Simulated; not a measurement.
Input and command of a calculation (plane waves; scalar-relativistic PAW potentials unless the input names others):

```yaml
crystal:
  lattice:
    - [3.8130748264, 0.0, 0.0]
    - [-1.9065374132, 3.3022196662, 0.0]
    - [0.0, 0.0, 13.1748456466]
  atoms:
    - { symbol: Hf, position: [0.6666666667, 0.3333333333, 0.8980193907] }
    - { symbol: Hf, position: [0.3333333333, 0.6666666667, 0.3980193907] }
    - { symbol: Hf, position: [0.6666666667, 0.3333333333, 0.6019806093] }
    - { symbol: Hf, position: [0.3333333333, 0.6666666667, 0.1019806093] }
    - { symbol: Sb, position: [0.3333333333, 0.6666666667, 0.75] }
    - { symbol: Sb, position: [0.6666666667, 0.3333333333, 0.25] }
    - { symbol: P, position: [0.0, 0.0, 0.0] }
    - { symbol: P, position: [0.0, 0.0, 0.5] }
basis:
  ecutwfc: 420
kpoints:
  mp_grid: { grid: [12, 12, 4] }
hamiltonian:
  xc: pbe
  pseudopotentials: { kind: nc, accuracy: standard }
scf:
  occupations: { method: gaussian, width: 0.05 }
output:
  forces: true
  eigenvalues: true
  stress: true
magnetization:
  noncollinear: true
  spin_orbit: true
```

```bash
dft run input.yaml --threads 1 --pin off --max-ram 2560MiB --backend cpu --events-out ev --progress --plain --runs-dir out
```

Abridged log:
```
Error: inconsistent input (magnetization.spin_orbit, hamiltonian.pseudopotentials.kind): true requires a fully-relativistic hamiltonian.pseudopotentials.kind (nc_fr or paw_fr), or kind: all_electron without datasets and paw, which then solves Dirac's equation on LAPW. paw_fr resolves this project's PAW files (source: dft) by j as it reads them
```

Apart from outputs, empty bands and the relaxation, which only the reference makes, the input differs from a reference run on usual settings in scf.occupations.width: 0.1 → 0.05; hamiltonian.pseudopotentials: not typed → {"kind": "nc", "accuracy": "standard"}; magnetization: not typed → {"noncollinear": true, "spin_orbit": true}. The reference, at the same geometry, ended its own course with pressure -0.02 GPa, largest force 0.008 eV/Å, no gap on the mesh. The program refused this input.